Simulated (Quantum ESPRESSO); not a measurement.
**SiO2 under changes of volume**

One of the cells (16.791 Å³/atom); the others are scaled copies at fixed shape and fractional positions:

```
CELL_PARAMETERS angstrom
-5.10850 3.97895 2.47825
5.10850 -3.97895 2.47825
5.10850 3.97895 -2.47825
ATOMIC_POSITIONS crystal
Si 0.14340 0.89817 0.04157
Si 0.85660 0.10183 0.95843
Si 0.14340 0.60183 0.74523
Si 0.85660 0.39817 0.25477
O 0.90569 0.90569 0.00000
O 0.90569 0.40569 0.50000
O 0.03390 0.70843 0.82547
O 0.88296 0.20843 0.17453
O 0.12464 0.73590 0.23008
O 0.50582 0.89456 0.76992
O 0.12464 0.39456 0.88874
O 0.50582 0.23590 0.11126
```

* Program: Quantum ESPRESSO 7.5
* Functional: PBE
* Potentials or basis: SG15 PBE 1.2
* Cutoff: 1197 eV
* Density cutoff: 4789 eV
* k mesh: 4 × 4 × 4
* Occupations: fermi-dirac, width 0.05 eV
* Spin: no spin polarisation

```csv
volume (Å³/atom),energy over the lowest point (meV/atom),pressure (GPa),gap on the mesh (eV),largest force (eV/Å)
15.784,60.60,14.2,6.04,1.300
16.120,34.82,10.4,5.96,1.000
16.456,16.58,7.0,5.87,0.723
16.791,5.18,3.9,5.77,0.466
17.127,0.00,1.1,5.67,0.255
17.463,0.46,-1.5,5.56,0.436
17.799,?,?,?,?
```

What does the run at 17.799 Å³/atom give?

Energy over the lowest point 6.04 meV/atom; pressure -3.8 GPa; gap on the mesh 5.44 eV; largest force 0.602 eV/Å.

Worked out: A Birch-Murnaghan fit of order 3 (a polynomial in V^(-2/3)) to the other rows has its minimum at 17.26 Å³/atom with B0 = V·E''(V) = 134 GPa and B' = 3.8 at fixed shape and positions, which overstates the stiffness. It gives 6.09 meV/atom at 17.799 Å³/atom, against the run's 6.04, and -dE/dV = -3.8 GPa, against -3.8. A parabola through the other rows of the gap, of slope -6.25 eV per unit of ln V there, extrapolates to 5.44 eV, against the run's 5.44.

Energies are extrapolated to zero smearing.

Caveats: forces of over 1 eV/Å show positions far from the minimum, so gaps and moduli don't describe the material at rest (some runs).

A mesh can miss the band edges.

Cost: 7 timed runs behind this (PBE single point; inputs of 12 atoms) took 2.9 to 3.1 min of wall time each (median 3 min), on 2 MPI ranks of Arm Neoverse V2. Launch command: `OMP_NUM_THREADS=1 mpirun -n 2 pw.x -nk 2 -in pw.in > pw.out`. The hosts were shared with other jobs.
